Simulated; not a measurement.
**TaSeS (P3m1): one cell, many starting occupations (series 2)**

Aim: start the open shells of TaSeS (P3m1) from different occupation matrices at one fixed cell, and see in which states the SCF ends. Cell and atoms stay fixed.

Computed with an electronic-structure code (DFT PBE+U (U = 5 eV, J = 0.9 eV on Ta d), plane waves, PAW, no spin–orbit coupling unless a run says so, unless a step's input says otherwise).

### Step 1. Starting point

The structure is trigonal, space group P3m1 (No. 156). Conventional cell: a = 3.433 Å, b = 3.433 Å, c = 6.400 Å, α = 90.00°, β = 90.00°, γ = 120.00°. Around S (site symmetry 3m) lie 3 Ta at 2.49 Å. Se (site symmetry 3m) is surrounded by 3 Ta at 2.62 Å. Ta (site symmetry 3m) is surrounded by 3 S at 2.49 Å and 3 Se at 2.62 Å.

As a file:

```cif
data_structure
_symmetry_space_group_name_H-M 'P3m1'
_symmetry_Int_Tables_number 156
_cell_length_a 3.4333
_cell_length_b 3.4333
_cell_length_c 6.4000
_cell_angle_alpha 90.000
_cell_angle_beta 90.000
_cell_angle_gamma 120.000
_cell_volume 65.33
loop_
_atom_site_label
_atom_site_type_symbol
_atom_site_symmetry_multiplicity
_atom_site_Wyckoff_symbol
_atom_site_fract_x
_atom_site_fract_y
_atom_site_fract_z
_atom_site_occupancy
S1 S 1 b 0.33333 0.66667 0.24550 1
Se1 Se 1 c 0.66667 0.33333 0.74391 1
Ta1 Ta 1 a 0.00000 0.00000 0.01060 1
```

Magnetic order typed: ferromagnetic.

The runs: random orbitals: single harmonics, second filling; random orbitals: fully mixed, first filling; random orbitals: single harmonics, first filling; random orbitals: fully mixed, one electron fewer; random orbitals: drawn by pairs, second filling.

An earlier series on this cell reached its lowest free state from «from atoms, symmetry kept, no search», perhaps among other starts.

### Step 2. Random orbitals: single harmonics, second filling

File input.yaml:

```yaml
crystal:
  lattice:
    - [3.43332823, 0.0, 0.0]
    - [-1.71666411, 2.97334946, 0.0]
    - [0.0, 0.0, 6.39995085]
  atoms:
    - { symbol: S, position: [0.3333333333, 0.6666666667, 0.245495] }
    - { symbol: Se, position: [0.6666666667, 0.3333333333, 0.743908] }
    - { symbol: Ta, position: [0.0, 0.0, 0.010597], spin: 1.0 }
basis:
  ecutwfc: 420
  ecutrho_ratio: 4
kpoints:
  mp_grid: { grid: [6, 6, 3] }
hamiltonian:
  xc: pbe
  hubbard:
    sites:
      - { site: 2, l: d, u: 5.0, j: 0.9, starting_ns: [{ spin: up, occupation_matrix: s2up }, { spin: down, occupation_matrix: s2down }] }
    occupation_matrices:
      s2up:
        matrix:
          - [0.02, 0.0, 0.0, 0.0, 0.0]
          - [0.0, 0.02, 0.0, 0.0, 0.0]
          - [0.0, 0.0, 0.02, 0.0, 0.0]
          - [0.0, 0.0, 0.0, 0.97, 0.0]
          - [0.0, 0.0, 0.0, 0.0, 0.02]
      s2down:
        matrix:
          - [0.02, 0.0, 0.0, 0.0, 0.0]
          - [0.0, 0.02, 0.0, 0.0, 0.0]
          - [0.0, 0.0, 0.02, 0.0, 0.0]
          - [0.0, 0.0, 0.0, 0.02, 0.0]
          - [0.0, 0.0, 0.0, 0.0, 0.02]
    ns_hold: until_converged
scf:
  occupations: { method: gaussian, width: 0.05 }
  lower_state_search: "off"
  max_iter: 150
output:
  forces: true
  stress: true
  eigenvalues: true
  populations: true
  hubbard: { sites: [{ site: 2, l: d }] }
magnetization:
  spin_polarized: true
```

The typed matrices put 0.97 on the chosen orbitals and 0.02 on the others, and are held until the SCF converges, then released.

Launch:

```
$ dft run input.yaml --threads 2 --pin off --max-ram 3072MiB --backend cpu --events-out ev --progress --plain --runs-dir out
```

What it wrote (excerpt; [...] marks lines left out):

```text
Warning: crystal.symmetry: narrowed to the stabiliser of the occupation matrices — unitary ops 6 → 2; lowered by the specified shell (site 2, l: d); largest admitted image defect 3.2e-9, smallest excluded 7.1e-1 — at a splitting's scale: the group the occupation matrices' own texture admits
Warning: RAYON_NUM_THREADS=2 ignored (pool sized by the plan → 2); use --threads N
S: projections on atomic orbitals take those of the free atom [Ne] 3s2 3p4, of charge +0.00 (hamiltonian.pseudopotentials.projection_atoms); the dataset's partial waves leave at most 1.6e-7 of an orbital's norm unspanned inside its sphere
Se: projections on atomic orbitals take those of the free atom [Ar] 3d10 4s2 4p4, of charge +0.00 (hamiltonian.pseudopotentials.projection_atoms); the dataset's partial waves leave at most 2.3e-6 of an orbital's norm unspanned inside its sphere
Ta: projections on atomic orbitals take those of the free atom [Kr 4d10 4f14] 5s2 5p6 5d3 6s2, of charge +0.00 (hamiltonian.pseudopotentials.projection_atoms); the dataset's partial waves leave at most 6.0e-5 of an orbital's norm unspanned inside its sphere
[...]
Pseudopotentials: kind: paw
Pseudopotential: S, paw, valence charge 6, recommended cutoff 420 eV (normal), S.paw
Pseudopotential: Se, paw, valence charge 16, recommended cutoff 420 eV (normal), Se.paw
Pseudopotential: Ta, paw, valence charge 13, recommended cutoff 420 eV (normal), Ta.paw
Functional definition: PBE
[...]
Crystal: 3 atoms, lattice volume = 65.334 Å³
Basis set: ecut = 420 eV, 1305 PW (Γ), exchange–correlation on 48×48×90 points (8 copies of the dense FFT grid, shifted against one another)
[...]
WARN: hamiltonian.hubbard: on 1 of 2 specified blocks the occupation matrix of this SCF's result fails the test of the specified filling. At site 2 ↑ (sites count from 0 in the list of atoms of the cell that this SCF solves) the least filled combination of the orbitals specified full has [...]
--- Specified on-site occupations, and those of the state reported ---
  electrons in the specified blocks: 1.1500 specified, 3.7096 found
  site 2 (l=d) ↑: largest change of an orbital's occupation 0.5635; electrons 1.0500 specified, 2.4508 found; spectral distance 0.9869
  site 2 (l=d) ↓: largest change of an orbital's occupation 0.3810; electrons 0.1000 specified, 1.2588 found; spectral distance 0.5856
--- Forces (eV/Å), atoms counted from 1 ---
  atom   1  S     -0.00000000    -0.00000515    -0.07779989
  atom   2  Se     0.00000000     0.00000659    -0.02817059
  atom   3  Ta    -0.00000000    -0.00000276     0.10598889
[...]
--- Stress (GPa, compression-positive) ---
        6.189587       0.000000      -0.000000
        0.000000       6.189607      -0.000040
       -0.000000      -0.000040       1.101660
  P = ⅓ Tr σ = 4.4936 GPa (44.936 kbar)
--- Band table (eV; the first three rows and the last of 68) ---
[... band rows left out ...]
[...]
Occupation matrices written to <dir>
--- Löwdin populations: 3 sites ---
  site symbol       q [e]    m [muB]
     0      S      6.3004    -0.0821
     1     Se     16.2208    -0.1650
     2     Ta     12.2916     1.2172
  spilling = 0.005346 (of n_electrons = 35.000000)
--- Occupation matrices: 1 shell (run DFT+U table (all-electron-ortho-atomic); ε = 1.09e-2) ---
  Ta2 d_5D: site group C3v (3m)
  Ta2 d_5D up     Tr n = 2.4508  λ = 0.392 0.392 0.500 0.584 0.584  [2× x2-y2 0.31 E(1.00) | z2 1.00 A1(1.00) | 2× yz 0.31 E(1.00)]
  Ta2 d_5D dn     Tr n = 1.2588  λ = 0.146 0.155 0.155 0.401 0.401  [3× z2 0.33 E(0.67) | 2× yz 0.33 E(1.00)]
  specified occupation → Ta2 d_5D up: matrix, ‖Δ‖_F = 1.0968, Tr Δ = -1.4008, displaced = 1.2160, d_λ = 0.9869; orbital distance = 1.0625
  specified occupation → Ta2 d_5D dn: matrix, ‖Δ‖_F = 0.5856, Tr Δ = -1.1588, displaced = 0.5794, d_λ = 0.5856; orbital distance = 0.0000
  Tr n, λ and their labels are of the run-group-symmetrised matrices; stabiliser: 6 of 12 elements of G0×{1,Θ} (closed), max defect 9.9e-6 at τ = 2.3e-3
```

Wall time 1.8 min (2 threads of Arm Neoverse N1, shared host); peak memory 0.57 GiB.

It ends with no gap, pressure 4.5 GPa, moments in spheres Se -0.10; Ta 0.64 μB, largest force component 0.11 eV/Å, 2 symmetry operations imposed. The program reports that the typed filling wasn't kept.

How the shells are filled (orbitals counted by the eigenvalues of the occupation matrices):

```csv
shell,channel,electrons,over 0.8,0.2 to 0.8,under 0.2
Ta 5d (atom 3),up,2.45,0,5,0
Ta 5d (atom 3),down,1.26,0,2,3
```

### Step 3. Random orbitals: fully mixed, first filling

input.yaml, as its differences from that of step 2:

```diff
@@ -22,7 +22,7 @@
         matrix:
-          - [0.02, 0.0, 0.0, 0.0, 0.0]
-          - [0.0, 0.02, 0.0, 0.0, 0.0]
-          - [0.0, 0.0, 0.02, 0.0, 0.0]
-          - [0.0, 0.0, 0.0, 0.97, 0.0]
-          - [0.0, 0.0, 0.0, 0.0, 0.02]
+          - [0.38402, -0.10568, 0.04697, -0.3875, -0.22311]
+          - [-0.10568, 0.05068, -0.01364, 0.1125, 0.06477]
+          - [0.04697, -0.01364, 0.02606, -0.05, -0.02879]
+          - [-0.3875, 0.1125, -0.05, 0.4325, 0.2375]
+          - [-0.22311, 0.06477, -0.02879, 0.2375, 0.15674]
       s2down:
```

The typed matrices are held until the SCF converges, then released.

Launch:

```
$ dft run input.yaml --threads 2 --pin off --max-ram 3072MiB --backend cpu --events-out ev --progress --plain --runs-dir out
```

What it wrote (excerpt; [...] marks lines left out):

```text
Warning: crystal.symmetry: narrowed to the stabiliser of the occupation matrices — unitary ops 6 → 1; lowered by the specified shell (site 2, l: d); largest admitted image defect 2.2e-16, smallest excluded 4.1e-1 — at a splitting's scale: the group the occupation matrices' own texture admits
Warning: RAYON_NUM_THREADS=2 ignored (pool sized by the plan → 2); use --threads N
S: projections on atomic orbitals take those of the free atom [Ne] 3s2 3p4, of charge +0.00 (hamiltonian.pseudopotentials.projection_atoms); the dataset's partial waves leave at most 1.6e-7 of an orbital's norm unspanned inside its sphere
Se: projections on atomic orbitals take those of the free atom [Ar] 3d10 4s2 4p4, of charge +0.00 (hamiltonian.pseudopotentials.projection_atoms); the dataset's partial waves leave at most 2.3e-6 of an orbital's norm unspanned inside its sphere
Ta: projections on atomic orbitals take those of the free atom [Kr 4d10 4f14] 5s2 5p6 5d3 6s2, of charge +0.00 (hamiltonian.pseudopotentials.projection_atoms); the dataset's partial waves leave at most 6.0e-5 of an orbital's norm unspanned inside its sphere
[...]
[... 1 set-up line as earlier in the session ...]
[...]
WARN: hamiltonian.hubbard: on 1 of 2 specified blocks the occupation matrix of this SCF's result fails the test of the specified filling. At site 2 ↑ (sites count from 0 in the list of atoms of the cell that this SCF solves) the least filled combination of the orbitals specified full has [...]
--- Stress (GPa, compression-positive) ---
        6.189426      -0.000583      -0.000202
       -0.000583       6.189221      -0.000068
       -0.000204      -0.000066       1.101614
  P = ⅓ Tr σ = 4.4934 GPa (44.934 kbar)
--- Band table (eV; the first three rows and the last of 112) ---
[... band rows left out ...]
[...]
Occupation matrices written to <dir>
--- Löwdin populations: 3 sites ---
  site symbol       q [e]    m [muB]
     0      S      6.3004    -0.0821
     1     Se     16.2208    -0.1650
     2     Ta     12.2916     1.2172
  spilling = 0.005346 (of n_electrons = 35.000000)
--- Occupation matrices: 1 shell (run DFT+U table (all-electron-ortho-atomic); ε = 5.84e-3) ---
  Ta2 d_5D: site group C3v (3m)
  Ta2 d_5D up     Tr n = 2.4508  λ = 0.392 0.392 0.500 0.583 0.584  [2× xy 0.31 E(1.00) | z2 1.00 A1(1.00) | 2× xz 0.31 E(1.00)]
  Ta2 d_5D dn     Tr n = 1.2588  λ = 0.146 0.155 0.155 0.401 0.401  [z2 1.00 A1(1.00) | 2× x2-y2 0.33 E(1.00) | 2× yz 0.33 E(1.00)]
  specified occupation → Ta2 d_5D up: matrix, ‖Δ‖_F = 1.0852, Tr Δ = -1.4008, displaced = 1.1999, d_λ = 0.9868; orbital distance = 1.1296
  specified occupation → Ta2 d_5D dn: matrix, ‖Δ‖_F = 0.5856, Tr Δ = -1.1588, displaced = 0.5794, d_λ = 0.5856; orbital distance = 0.0000
  Tr n, λ and their labels are of the run-group-symmetrised matrices; stabiliser: 6 of 12 elements of G0×{1,Θ} (closed), max defect 4.0e-4 at τ = 1.2e-3
```

Wall time 2.1 min (2 threads of Arm Neoverse N1, shared host); peak memory 0.52 GiB.

Result: no gap, pressure 4.5 GPa, moments in spheres Se -0.10; Ta 0.64 μB, largest force component 0.11 eV/Å, 1 symmetry operation imposed. The program reports that the typed filling wasn't kept.

How the shells are filled (orbitals counted by the eigenvalues of the occupation matrices):

```csv
shell,channel,electrons,over 0.8,0.2 to 0.8,under 0.2
Ta 5d (atom 3),up,2.45,0,5,0
Ta 5d (atom 3),down,1.26,0,2,3
```

(Continued in part 2 of 2.)
